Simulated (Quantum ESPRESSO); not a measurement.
# AgCl (Fm-3m): a volume series of phonon spectra

Wanted: mode Grüneisen parameters of AgCl and a free-energy fit over volumes.

Measurements to reproduce:
- volume expansion coefficient 98.7 1e-6/K near room temperature (given in “Descriptors for thermal expansion in solids”, 2017, arXiv:1701.03966)
- heat capacity C_P per formula unit 53 J/mol/K near room temperature (given in “High-Throughput Prediction of Finite-Temperature Properties using the Quasi-Harmonic Approximation”, 2016, arXiv:1603.06924)

Program: Quantum ESPRESSO 7.5. Level of theory: DFT LDA, scalar-relativistic, plane waves, GBRV ultrasoft pseudopotentials. Results are calculated unless marked as measured.

The database entry behind the starting cell differs from later determinations by our own check (an axis about 1.4 % short against later determinations), so it need not match the best structure at ambient conditions.

**1. Starting point**

The structure is cubic, space group Fm-3m (No. 225). The conventional cell has a = 5.470 Å, b = 5.470 Å, c = 5.470 Å, α = 90.00°, β = 90.00°, γ = 90.00°. Nearest to Ag lie 6 Cl at 2.73 Å. Nearest to Cl lie 6 Ag at 2.73 Å. Farther neighbours and most contacts between anions are not listed.

**2. A first coarse run**

A cheap single point shows whether the cell is a metal or an insulator and how far it is from rest; that sets the k-mesh and the occupations of what follows.

probe.in reads:

```
&control
   calculation = 'scf'
   prefix = 'x'
   outdir = './tmp'
   pseudo_dir = './pseudo'
   tprnfor = .true.
   tstress = .true.
   verbosity = 'high'
/
&system
   ibrav = 0
   nat = 2
   ntyp = 2
   ecutwfc = 40.0
   ecutrho = 240.0
   occupations = 'smearing'
   smearing = 'gaussian'
   degauss = 0.01
/
&electrons
   conv_thr = 1.0d-07
   mixing_beta = 0.7
   electron_maxstep = 100
/
ATOMIC_SPECIES
 Ag    107.8682  Ag.upf
 Cl     35.4500  Cl.upf
CELL_PARAMETERS angstrom
     0.000000000    2.735000000    2.735000000
     2.735000000    0.000000000    2.735000000
     2.735000000    2.735000000    0.000000000
ATOMIC_POSITIONS crystal
 Ag     0.000000000   0.000000000   0.000000000
 Cl     0.500000000   0.500000000   0.500000000
K_POINTS automatic
 6 6 6 0 0 0
```

Launch:

```bash
OMP_NUM_THREADS=1 mpirun -n 8 pw.x -nk 8 -in probe.in > probe.out
```

What it wrote:

```text
Program PWSCF v.7.5

     This program is part of the open-source Quantum ESPRESSO suite
     for quantum simulation of materials; please cite
         "P. Giannozzi et al., J. Phys.:Condens. Matter 21 395502 (2009);
         "P. Giannozzi et al., J. Phys.:Condens. Matter 29 465901 (2017);
         "P. Giannozzi et al., J. Chem. Phys. 152 154105 (2020);
     in publications or presentations arising from this work. More details at

     Message from routine setup:
     using ibrav=0 with symmetry is DISCOURAGED, use correct ibrav instead

     G-vector sticks info
     --------------------
     sticks:   dense  smooth     PW     G-vecs:    dense   smooth      PW
     Sum         877     583    187                17261     9409    1639

     Using Slab Decomposition

     bravais-lattice index     =            0
     lattice parameter (alat)  =       7.3092  a.u.
     unit-cell volume          =     276.1205 (a.u.)^3
     number of atoms/cell      =            2
     number of atomic types    =            2
     number of electrons       =        26.00
     number of Kohn-Sham states=           17
     kinetic-energy cutoff     =      40.0000  Ry
     charge density cutoff     =     240.0000  Ry
     scf convergence threshold =      1.0E-07
     mixing beta               =       0.7000
     number of iterations used =            8  plain     mixing
     Exchange-correlation=  SLA  PZ   NOGX NOGC
                           (   1   1   0   0   0   0   0)

     celldm(1)=   7.309223  celldm(2)=   0.000000  celldm(3)=   0.000000
     celldm(4)=   0.000000  celldm(5)=   0.000000  celldm(6)=   0.000000

     crystal axes: (cart. coord. in units of alat)
               a(1) = (   0.000000   0.707107   0.707107 )
               a(2) = (   0.707107   0.000000   0.707107 )
               a(3) = (   0.707107   0.707107   0.000000 )

     reciprocal axes: (cart. coord. in units 2 pi/alat)
               b(1) = ( -0.707107  0.707107  0.707107 )
               b(2) = (  0.707107 -0.707107  0.707107 )
               b(3) = (  0.707107  0.707107 -0.707107 )

     PseudoPot. # 1 for Ag read from file:
     ./pseudo/Ag.upf
     Pseudo is Ultrasoft + core correction, Zval = 19.0
     Using radial grid of  887 points,  6 beta functions with:
                l(1) =   0
                l(2) =   0
                l(3) =   1
                l(4) =   1
                l(5) =   2
                l(6) =   2
     Q(r) pseudized with  6 coefficients,  rinner =    1.300   1.300   1.300
                                                       1.300   1.300

     PseudoPot. # 2 for Cl read from file:
     ./pseudo/Cl.upf
     Pseudo is Ultrasoft + core correction, Zval =  7.0
     Using radial grid of  909 points,  6 beta functions with:
                l(1) =   0
                l(2) =   0
                l(3) =   1
                l(4) =   1
                l(5) =   2
                l(6) =   2
     Q(r) pseudized with  8 coefficients,  rinner =    1.300   1.300   1.300
                                                       1.300   1.300

     atomic species   valence    mass     pseudopotential
     Ag               19.00   107.86820     Ag( 1.00)
     Cl                7.00    35.45000     Cl( 1.00)

     48 Sym. Ops., with inversion, found

                                    s                        frac. trans.

      isym =  1     identity

 cryst.   s( 1) = (     1          0          0      )
                  (     0          1          0      )
                  (     0          0          1      )

 cart.    s( 1) = (  1.0000000 -0.0000000  0.0000000 )
                  ( -0.0000000  1.0000000  0.0000000 )
                  ( -0.0000000  0.0000000  1.0000000 )

      isym =  2     180 deg rotation - cart. axis [0,0,1]

 cryst.   s( 2) = (     0          1         -1      )
                  (     1          0         -1      )
                  (     0          0         -1      )

 cart.    s( 2) = ( -1.0000000  0.0000000  0.0000000 )
                  (  0.0000000 -1.0000000  0.0000000 )
                  (  0.0000000 -0.0000000  1.0000000 )

      isym =  3     180 deg rotation - cart. axis [0,1,0]

 cryst.   s( 3) = (     0         -1          1      )
                  (     0         -1          0      )
                  (     1         -1          0      )

 cart.    s( 3) = ( -1.0000000 -0.0000000 -0.0000000 )
                  (  0.0000000  1.0000000 -0.0000000 )
                  (  0.0000000  0.0000000 -1.0000000 )

      isym =  4     180 deg rotation - cart. axis [1,0,0]

 cryst.   s( 4) = (    -1          0          0      )
                  (    -1          0          1      )
                  (    -1          1          0      )

 cart.    s( 4) = (  1.0000000  0.0000000 -0.0000000 )
                  ( -0.0000000 -1.0000000 -0.0000000 )
                  ( -0.0000000 -0.0000000 -1.0000000 )

      isym =  5     180 deg rotation - cart. axis [1,1,0]

 cryst.   s( 5) = (    -1          0          1      )
[...]
cart.    s( 5) = ( -0.0000000  1.0000000 -0.0000000 )
[...]
isym =  6     180 deg rotation - cart. axis [1,-1,0]

 cryst.   s( 6) = (     0         -1          0      )
[...]
cart.    s( 6) = (  0.0000000 -1.0000000 -0.0000000 )
[...]
isym =  7      90 deg rotation - cart. axis [0,0,-1]

 cryst.   s( 7) = (     0          1          0      )
[...]
cart.    s( 7) = (  0.0000000  1.0000000  0.0000000 )
[...]
isym =  8      90 deg rotation - cart. axis [0,0,1]

 cryst.   s( 8) = (     1          0         -1      )
[...]
cart.    s( 8) = ( -0.0000000 -1.0000000  0.0000000 )
[...]
isym =  9     180 deg rotation - cart. axis [1,0,1]

 cryst.   s( 9) = (    -1          1          0      )
[...]
cart.    s( 9) = (  0.0000000  0.0000000  1.0000000 )
[...]
isym = 10     180 deg rotation - cart. axis [-1,0,1]

 cryst.   s(10) = (     0          0         -1      )
[...]
cart.    s(10) = ( -0.0000000  0.0000000 -1.0000000 )
[...]
isym = 11      90 deg rotation - cart. axis [0,1,0]

 cryst.   s(11) = (     0          0          1      )
[...]
cart.    s(11) = ( -0.0000000 -0.0000000  1.0000000 )
[...]
isym = 12      90 deg rotation - cart. axis [0,-1,0]

 cryst.   s(12) = (     1         -1          0      )
[...]
k = 0.2357 0.2357-0.2357 (  1176 PWs)   bands (ev):

   -81.2266 -44.8182 -44.8162 -44.8162  -6.4382   3.3845   4.2872   4.2872
     6.1548   6.1548   6.4564   8.1140   8.1140  11.9870  15.3689  16.5911
    16.5911

     occupation numbers
     1.0000   1.0000   1.0000   1.0000   1.0000   1.0000   1.0000   1.0000
     1.0000   1.0000   1.0000   1.0000   1.0000   0.0000   0.0000   0.0000
     0.0000

          k =-0.3536-0.3536 0.3536 (  1170 PWs)   bands (ev):

   -81.2266 -44.8192 -44.8162 -44.8162  -6.2965   2.8403   4.0515   4.0515
     6.2646   6.2646   6.6054   8.5391   8.5391  12.3729  15.0738  15.8298
    15.8298

     occupation numbers
     1.0000   1.0000   1.0000   1.0000   1.0000   1.0000   1.0000   1.0000
     1.0000   1.0000   1.0000   0.9997   0.9997   0.0000   0.0000   0.0000
     0.0000

          k = 0.2357 0.0000-0.0000 (  1187 PWs)   bands (ev):

[...]
18.4655

     occupation numbers
[...]
0.0000

          k = 0.3536 0.1179-0.1179 (  1176 PWs)   bands (ev):

[...]
17.7519

     occupation numbers
[...]
0.0000

          k =-0.2357-0.4714 0.4714 (  1177 PWs)   bands (ev):

[...]
16.6936

     occupation numbers
[...]
0.0000

          k =-0.1179-0.3536 0.3536 (  1174 PWs)   bands (ev):

[...]
16.4100

     occupation numbers
[...]
0.0000

          k = 0.0000-0.2357 0.2357 (  1191 PWs)   bands (ev):

[...]
occupation numbers
[...]
k = 0.4714 0.0000-0.0000 (  1174 PWs)   bands (ev):

[...]
occupation numbers
[...]
k =-0.1179-0.5893 0.5893 (  1185 PWs)   bands (ev):

[...]
occupation numbers
[...]
k =-0.0000-0.4714 0.4714 (  1182 PWs)   bands (ev):

[...]
occupation numbers
[...]
k =-0.7071 0.0000 0.0000 (  1162 PWs)   bands (ev):

[...]
19.9786

     occupation numbers
[...]
0.0000

          k =-0.2357-0.4714 0.7071 (  1183 PWs)   bands (ev):

[...]
17.5569

     occupation numbers
[...]
0.0000

          k =-0.1179-0.3536 0.5893 (  1176 PWs)   bands (ev):

   -81.2265 -44.8184 -44.8176 -44.8169  -6.2566   3.5775   4.1515   4.2248
     6.1854   6.2684   6.5055   6.9944   7.6278  12.8933  14.6851  16.3248
    17.0339

     occupation numbers
     1.0000   1.0000   1.0000   1.0000   1.0000   1.0000   1.0000   1.0000
     1.0000   1.0000   1.0000   1.0000   1.0000   0.0000   0.0000   0.0000
     0.0000

          k =-0.7071 0.2357 0.0000 (  1182 PWs)   bands (ev):

   -81.2265 -44.8185 -44.8178 -44.8173  -6.2541   3.9903   4.2064   4.5015
     6.1540   6.3964   6.4007   6.4254   7.0616  11.8516  16.0788  16.5270
    17.2603

     occupation numbers
     1.0000   1.0000   1.0000   1.0000   1.0000   1.0000   1.0000   1.0000
     1.0000   1.0000   1.0000   1.0000   1.0000   0.0000   0.0000   0.0000
     0.0000

     the Fermi energy is     8.8731 ev

!    total energy              =    -329.04527616 Ry
     estimated scf accuracy    <          1.6E-09 Ry
     smearing contrib. (-TS)   =      -0.00000114 Ry
     internal energy E=F+TS    =    -329.04527502 Ry

     The total energy is F=E-TS. E is the sum of the following terms:
     one-electron contribution =    -180.72112937 Ry
     hartree contribution      =      99.60749761 Ry
     xc contribution           =     -38.03477004 Ry
     ewald contribution        =    -209.89687322 Ry

     convergence has been achieved in   8 iterations

     negative rho (up, down):  1.444E-02 0.000E+00

     Forces acting on atoms (cartesian axes, Ry/au):

     atom    1 type  1   force =     0.00000000    0.00000000   -0.00000000
     atom    2 type  2   force =     0.00000000    0.00000000   -0.00000000
     The non-local contrib.  to forces
     atom    1 type  1   force =     0.00000000    0.00000000    0.00000000
     atom    2 type  2   force =     0.00000000    0.00000000    0.00000000
     The ionic contribution  to forces
     atom    1 type  1   force =    -0.00000000   -0.00000000   -0.00000000
     atom    2 type  2   force =    -0.00000000    0.00000000   -0.00000000
     The local contribution  to forces
     atom    1 type  1   force =    -0.00000000   -0.00000000    0.00000000
     atom    2 type  2   force =     0.00000000    0.00000000    0.00000000
     The core correction contribution to forces
     atom    1 type  1   force =    -0.00000000   -0.00000000    0.00000000
     atom    2 type  2   force =     0.00000000    0.00000000    0.00000000
     The Hubbard contrib.    to forces
     atom    1 type  1   force =     0.00000000    0.00000000    0.00000000
     atom    2 type  2   force =     0.00000000    0.00000000    0.00000000
     The SCF correction term to forces
     atom    1 type  1   force =     0.00000000   -0.00000000   -0.00000000
     atom    2 type  2   force =     0.00000000   -0.00000000   -0.00000000

     Total force =     0.000000     Total SCF correction =     0.000000

     Computing stress (Cartesian axis) and pressure

     negative rho (up, down):  1.444E-02 0.000E+00
          total   stress  (Ry/bohr**3)                   (kbar)     P=      -44.94
  -0.00030552  -0.00000000  -0.00000000          -44.94       -0.00       -0.00
  -0.00000000  -0.00030552  -0.00000000           -0.00      -44.94       -0.00
  -0.00000000  -0.00000000  -0.00030552           -0.00       -0.00      -44.94

     kinetic stress (kbar)  27701.85     -0.00     -0.00
                               -0.00  27701.85     -0.00
                               -0.00     -0.00  27701.85

     local   stress (kbar)  -8683.34     -0.00      0.00
                               -0.00  -8683.34      0.00
                                0.00      0.00  -8683.34

     nonloc. stress (kbar)   6513.07     -0.00     -0.00
                               -0.00   6513.07      0.00
                               -0.00     -0.00   6513.07

     hartree stress (kbar)  17688.86      0.00     -0.00
                                0.00  17688.86     -0.00
                               -0.00     -0.00  17688.86

     exc-cor stress (kbar)  -3372.21      0.00      0.00
                                0.00  -3372.21      0.00
                                0.00      0.00  -3372.21

     corecor stress (kbar)  -2618.50      0.00     -0.00
                                0.00  -2618.50     -0.00
                               -0.00     -0.00  -2618.50

     ewald   stress (kbar) -37274.67      0.00      0.00
                                0.00 -37274.67      0.00
                                0.00      0.00 -37274.67

     hubbard stress (kbar)      0.00      0.00      0.00
                                0.00      0.00      0.00
                                0.00      0.00      0.00

     DFT-D   stress (kbar)      0.00      0.00      0.00
[...]
XDM     stress (kbar)      0.00      0.00      0.00
[...]
dft-nl  stress (kbar)      0.00      0.00      0.00
                                0.00      0.00      0.00
                                0.00      0.00      0.00

     TS-vdW  stress (kbar)      0.00      0.00      0.00
                                0.00      0.00      0.00
                                0.00      0.00      0.00

     MDB     stress (kbar)      0.00      0.00      0.00
                                0.00      0.00      0.00
                                0.00      0.00      0.00

     3D-RISM stress (kbar)      0.00      0.00      0.00
                                0.00      0.00      0.00
                                0.00      0.00      0.00

     Writing all to output data dir ./tmp/x.save/ :
     XML data file, charge density, pseudopotentials, collected wavefunctions

   JOB DONE.
```

It took 1.9 s on 8 MPI ranks of Arm Neoverse V2, shared host.

This step gave:

```yaml
volume_per_atom: 20.46 Å³
pressure: -4.494 GPa
gap_on_the_k_mesh: 0.6039 eV
```

The start is under -4.5 GPa at this level and looks like an insulator or semiconductor on this mesh.

[end of part 1 of 8]

[Logs are printed without paths, hosts, clocks, repeated set-up lines and the standing remarks that a program may print on its own settings, such as how far it seeks lower states.]

[Hosts, paths, dates, database ids (printed as entryN), source tags and the programs' standing remarks are cut or masked in the printed files.]

[A step with changed settings may run another functional than the one named; its input shows which.]

[Of the runs on displaced cells, only some may be shown.]
